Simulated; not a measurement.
# How much do the gradients of TiO depend on the method?

Cell: a COD entry whose atoms were relaxed with PBE, the cell held.

```cif
data_TiO
_symmetry_space_group_name_H-M 'C2/m'
_symmetry_Int_Tables_number 12
_cell_length_a 9.3400
_cell_length_b 4.1420
_cell_length_c 5.8550
_cell_angle_alpha 90.000
_cell_angle_beta 107.530
_cell_angle_gamma 90.000
loop_
_atom_site_label
_atom_site_type_symbol
_atom_site_symmetry_multiplicity
_atom_site_Wyckoff_symbol
_atom_site_fract_x
_atom_site_fract_y
_atom_site_fract_z
Ti1 Ti 2 c 0.0000 0.0000 0.5000
Ti2 Ti 4 i 0.3384 0.0000 0.1740
Ti4 Ti 4 i 0.3514 0.0000 0.6751
O6 O 4 i 0.1716 0.0000 0.3445
O8 O 4 i 0.1730 0.0000 0.8313
O10 O 2 b 0.5000 0.0000 0.0000
```

One atom of each set is listed; the run and its k-mesh use a cell of 10 atoms with edges of 5.11, 5.11, 5.85 Å.

First run. Level of theory: DFT, PBE, plane waves and PAW, scalar-relativistic, collinear spin, 420 eV cutoff, Γ-centred 10×10×7 k-points, Fermi–Dirac smearing 0.05 eV. Start moments as typed (μB): 2 on each Ti, none on the rest.

```tsv
site	V_zz (10²¹ V/m²)	η
Ti1	-6.99	0.45
Ti2	-2.37	0.17
Ti4	-3.48	0.33
O6	1.35	0.52
O8	0.89	0.13
O10	-2.88	0.44
```

Second run. The same atoms and settings, except that the functional is r2SCAN and the cutoff is 500 eV.

Question: What does the second run give?

Answer: 

| site | V_zz | η | change of V_zz |
| --- | --- | --- | --- |
| Ti1 | -6.96 | 0.44 | +0.03 |
| Ti2 | -2.54 | 0.11 | -0.17 |
| Ti4 | -3.69 | 0.28 | -0.21 |
| O6 | 1.39 | 0.42 | +0.04 |
| O8 | 0.87 | 0.21 | -0.02 |
| O10 | -2.84 | 0.42 | +0.04 |

The largest change of V_zz is on Ti4, from -3.48 to -3.69. In per cent, |V_zz| changes by 0 to +7 on Ti, -1 on O (all sites that start above 2).

With no gap above 0.1 eV, as in a metal, the gradients converge slowly in k; expect changes of a tenth or more on a denser mesh. Semilocal functionals can leave a metal where correlation in the d or f shell opens a gap in the real compound, and that would change the values at and beside Ti. The start moments die out, and the run ends without spin.
For the second run: The largest force is 0.3 eV/Å, so the atoms aren't at the calculated equilibrium and relaxing them would move these values. The program didn't check the stability of this electronic state in full, so a lower one may lie near.

Cost: of two timed runs behind this (inputs of 10 atoms), the shorter needed 1.9 min of wall time and the longer 2.3 min, on 4 threads of Intel Xeon 6975P-C (Granite Rapids). Launch command: `dft run input.yaml --threads 4 --pin off --max-ram 8192MiB --backend cpu --events-out ev --progress --plain --runs-dir out`. The hosts were shared, and the program was a development build.
